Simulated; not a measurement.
## CaP$_{2}$Pd$_{2}$ (I4/mmm): electronic heat capacity and spin susceptibility from the density of states

Computed with DFT PBE, scalar-relativistic, plane waves, PAW.

Cutoff 420 eV; k points 12×12×12 on the computed 5-atom cell (Γ-centred); Gaussian smearing, width 0.10 eV; no spin polarisation.

Relaxed cell: I4/mmm, a = 4.184 Å, b = 4.184 Å, c = 9.703 Å, α = 90.00°, β = 90.00°, γ = 90.00°, 5 atoms in the primitive cell. Whether it is the stable form of this composition wasn't checked.

The density of states at the Fermi level is 1.881 states/eV in the cell of 5 atoms (1 formula unit; both spins, tetrahedra on a 18×18×18 mesh).

Question: What Sommerfeld coefficient and Pauli susceptibility does this give?

Answer: Per formula unit N(E_F) = 1.881 states/eV. γ = (π²/3) k_B² N(E_F) N_A = 2.357 mJ/(mol K²) per state/eV, so γ = 4.4 mJ/(mol K²), a mole of formula units. χ_P = μ_B² N(E_F) N_A = 3.23×10⁻⁵ emu/mol per state/eV gives 6.1×10⁻⁵ emu/mol. This is the bare band result: a measured γ of the same phase is as a rule larger by a factor 1 + λ from phonons and spin fluctuations, the spin part of χ is larger by the Stoner factor, and a measured χ also holds orbital and core terms. N(E_F) at one energy is sensitive to the mesh where the density of states has sharp peaks.

Cost: 1 run of about 1.9 core-minutes, on Intel Xeon Platinum 8488C (Sapphire Rapids) (shared hosts).